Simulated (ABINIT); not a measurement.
Crystal: SrMoO3.

```
Mo Sr O
1.0
     4.08058    0.00000    0.00000
     0.00000    4.08058    0.00000
     0.00000    0.00000    4.08058
Mo Sr O
1 1 3
Direct
  0.00000 0.00000 0.00000
  0.50000 0.50000 0.50000
  0.00000 0.00000 0.50000
  0.00000 0.50000 0.00000
  0.50000 0.00000 0.00000
```

The cell is a database's computed one.

Program: ABINIT 10.8.3 (patched build). Alike in all runs: no spin polarisation; cell as given; smearing fermi-dirac 0.05 eV.

Question: Order these runs on this cell by their pressure, lowest first.
A. level r2SCAN; potentials or basis JTH PAW PBE v2.0; k mesh 4 × 4 × 4; cutoff (eV) 762; fine-grid cutoff 1360.57 eV; mesh quality coarse
B. level LDA; potentials or basis JTH PAW LDA v2.0; k mesh 6 × 6 × 6; cutoff (eV) 626; fine-grid cutoff 1224.51 eV; mesh quality not flagged
C. level PBE; potentials or basis JTH PAW PBE v2.0; k mesh 4 × 4 × 4; cutoff (eV) 626; fine-grid cutoff 1224.51 eV; mesh quality coarse
D. level RPBE; potentials or basis JTH PAW PBE v2.0; k mesh 7 × 7 × 7; cutoff (eV) 626; fine-grid cutoff 1224.51 eV; mesh quality not flagged
E. level SOGGA; potentials or basis JTH PAW PBE v2.0; k mesh 7 × 7 × 7; cutoff (eV) 626; fine-grid cutoff 1224.51 eV; mesh quality not flagged

Answer: B (-20.4 GPa), E (-16.6 GPa), A (-13.4 GPa), C (-9.9 GPa), D (-6.1 GPa).

Caveats: some runs use coarse meshes; so large a pressure means that the cell lies far from this level's equilibrium, or that cutoff or potentials fall short (some runs); the PAW data sets were made with another functional, which shifts forces and pressure a little (some runs); the potentials were made for another functional, which shifts forces and pressure (some runs).

Wall times with 5 atoms in the input: PBE single point, 28 s; LDA single point, 49 s; r2SCAN single point, 83 s; RPBE band structure, 89 s; SOGGA band structure, 2 min. They ran on one thread of Arm Neoverse V1 or Arm Neoverse V2. Launch command: `abinit run.abi > log 2>&1`. The times give a sense of scale, and aren't a controlled comparison. The hosts were shared with other jobs.
